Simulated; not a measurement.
TiSe2 under changes of volume

One of the cells (21.671 Å³/atom); the others are scaled copies at fixed shape and fractional positions:

```
Se Ti
1.0
     3.53600    0.00000    0.00000
    -1.76800    3.06227    0.00000
     0.00000    0.00000    6.00400
Se Ti
2 1
Direct
  0.66667 0.33333 0.74480
  0.33333 0.66667 0.25520
  0.00000 0.00000 0.00000
```

| Property | Result |
| --- | --- |
| Program | unnamed code |
| Functional | PBEsol |
| Potentials or basis | built-in PAW |
| Cutoff | 420 eV (not typed: the program's choice for these potentials) |
| k mesh | 9 × 9 × 5 |
| Occupations | fermi-dirac, width 0.05 eV |
| Spin | no spin polarisation |

```csv
volume (Å³/atom),energy over the lowest point (meV/atom),pressure (GPa),largest force (eV/Å)
20.371,6.48,3.2,0.563
20.804,?,?,?
21.237,0.00,-0.7,0.108
21.671,4.12,-2.3,0.096
22.104,12.49,-3.8,0.285
22.538,24.69,-5.1,0.462
22.971,40.32,-6.4,0.627
```

Question: What does the run at 20.804 Å³/atom give?

Answer: Energy over the lowest point 0.62 meV/atom; pressure 1.2 GPa; largest force 0.327 eV/Å.

Worked out: A Birch-Murnaghan fit of order 3 (a polynomial in V^(-2/3)) to the other rows has its minimum at 21.07 Å³/atom with B0 = V·E''(V) = 88 GPa and B' = 4.2 at fixed shape and positions, which overstates the stiffness. It gives 0.61 meV/atom at 20.804 Å³/atom, against the run's 0.62, and -dE/dV = 1.2 GPa, against 1.2.

Energies are extrapolated to zero smearing.

Caveats: this functional lacks dispersion, which binds the layers, so the pressure and a relaxed spacing across them are unreliable; the PAW data sets come from PBE, with cores solved anew for the run's functional, which leaves a small shift of forces and pressure.

Cost: 7 timed runs behind this (PBEsol single point; inputs of 3 atoms) needed 2.4 to 4.2 s of wall time each (median 3.2 s), on 2 threads of Arm Neoverse V1. Launch command: `dft run input.yaml --threads 2 --pin off --max-ram 5120MiB --backend cpu --events-out ev --progress --plain --runs-dir out`. The hosts were shared with other jobs. The program was a development build.
